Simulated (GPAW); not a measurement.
Runs of GPAW 26.7.0 on MnS. Symmetry: Fm-3m, No. 225, cubic system. The conventional cell has a = 5.209 Å, b = 5.209 Å, c = 5.209 Å, α = 90.00°, β = 90.00°, γ = 90.00°. Mn (site symmetry m-3m) has 6 S at 2.60 Å as nearest neighbours. S (site symmetry m-3m) has 6 Mn at 2.60 Å as nearest neighbours. 

| task | level | potentials or basis | cell | k mesh | optimizer | fmax | max steps | target pressure | convergence | gap on the mesh (eV) | pressure (GPa) | moment (μB) |
| --- | --- | --- | --- | --- | --- | --- | --- | --- | --- | --- | --- | --- |
| relaxation of cell and atoms | PBEsol | PAW data sets generated in the run's folder for this functional, pw | relaxed to 10 GPa | 8 × 8 × 8 | BFGS | 0.02 eV/Å | 60 | 10 GPa | density=1e-05 forces=0.0001 | none | 10.2 | (a) |
| relaxation of cell and atoms | PBEsol | PAW data sets generated in the run's folder for this functional, pw | relaxed to 2 GPa | 8 × 8 × 8 | BFGS | 0.02 eV/Å | 60 | 2 GPa | density=1e-05 forces=0.0001 | none | 1.9 | 4.00 |
| relaxation of cell and atoms | PBEsol | PAW data sets generated in the run's folder for this functional, pw | relaxed | 8 × 8 × 8 | BFGS | 0.02 eV/Å | 60 | - | density=1e-05 forces=0.0001 | none | 0.0 | 4.02 |
| relaxation of cell and atoms | PBEsol | PAW data sets generated in the run's folder for this functional, pw | relaxed to 30 GPa | 8 × 8 × 8 | BFGS | 0.02 eV/Å | 60 | 30 GPa | density=1e-05 forces=0.0001 | none | 30.0 | 2.98 |

Alike in all rows: spin collinear, ferromagnetic start; cutoff (eV) 600; smearing fermi-dirac 0.05 eV.

**Question.** Fill in the values left out.

**Answer.** (a) 3.37.

Caveats: each step starts from the last one's moments, so a moment once lost doesn't come back; the real-space grid changes only in steps as the cell moves; a cell with one magnetic atom can't hold antiferromagnetic order, which such compounds often take; semilocal functionals often make such compounds metallic where correlation or magnetic order opens a gap, which also shifts bond lengths.

A gap of «none» marks a metal or a gap under the smearing width.

Cost: 4 timed runs behind this (PBEsol cell relaxation; inputs of 2 atoms) took 2.4 to 2.9 min of wall time each, on one thread of Arm Neoverse V1. The hosts were shared, so the times are rough.
